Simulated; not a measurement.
Level of theory: DFT PBE, scalar-relativistic, plane waves, PAW. All cells share a 420 eV cutoff and Γ-centred k meshes spaced about 0.3 Å⁻¹ or finer (0.25 for metals, 2π included). No spin polarisation in the final relaxations.

Temperature and zero-point effects are left out. All come from trial cells, and lower structures may exist.

Task: Which of these relaxed structures of RbZn4As3 is the lowest in energy?
A.

```
CELL_PARAMETERS angstrom
2.11190 1.21931 12.10249
-2.11190 1.21931 12.10249
0.00000 -2.43861 12.10249
ATOMIC_POSITIONS crystal
Rb 0.50000 0.50000 0.50000
Zn 0.08233 0.08233 0.08233
Zn 0.91767 0.91767 0.91767
Zn 0.30401 0.30401 0.30401
Zn 0.69599 0.69599 0.69599
As 0.23624 0.23624 0.23624
As 0.76376 0.76376 0.76376
As 0.00000 0.00000 0.00000
```

B.

```
CELL_PARAMETERS angstrom
4.20588 0.00000 0.00000
0.00000 4.20588 0.00000
0.00000 0.00000 10.52042
ATOMIC_POSITIONS crystal
Rb 0.00000 0.00000 0.50000
Zn 0.00000 0.50000 0.84316
Zn 0.50000 0.00000 0.84316
Zn 0.00000 0.50000 0.15684
Zn 0.50000 0.00000 0.15684
As 0.00000 0.00000 0.00000
As 0.50000 0.50000 0.71084
As 0.50000 0.50000 0.28916
```

Result: B. It has space group P4/mmm (No. 123); the next, A, with space group R-3m (No. 166), lies 17 meV/atom higher. Counting As atoms around Rb and Zn (those within 1.25 times the shortest such distance or 1.15 times the sum of covalent radii; a plus sign parts nearer from farther groups; a slash parts the counts of unlike sites), the lowest has Rb 8, Zn 4 and the next has Rb 6, Zn 3+1/4.

The zero gap of P4/mmm, R-3m may come from the functional, which often closes small gaps, or the cell may be a true semimetal. The P4/mmm cell has imaginary phonons, to 16i cm⁻¹ on its k mesh, which in a cell without a gap can be an artefact. Without a clear test, and held by symmetry: R-3m. The P4/mmm cell has the structure into which a measured cell (COD) relaxes. Some structure types and database cells were kept out of the candidates from the start, so a known form may be missing.

Time and hardware: 6 of the runs behind this (PBE cell relaxation; inputs of 8 atoms) took 49 s to 18 min of wall time each (median 3.3 min), on one thread of Arm Neoverse V1. Launch command: `dft run input.yaml --threads 1 --pin off --max-ram 2560MiB --backend cpu --events-out ev --progress --plain --runs-dir out`. The hosts were shared, and the program was a development build.
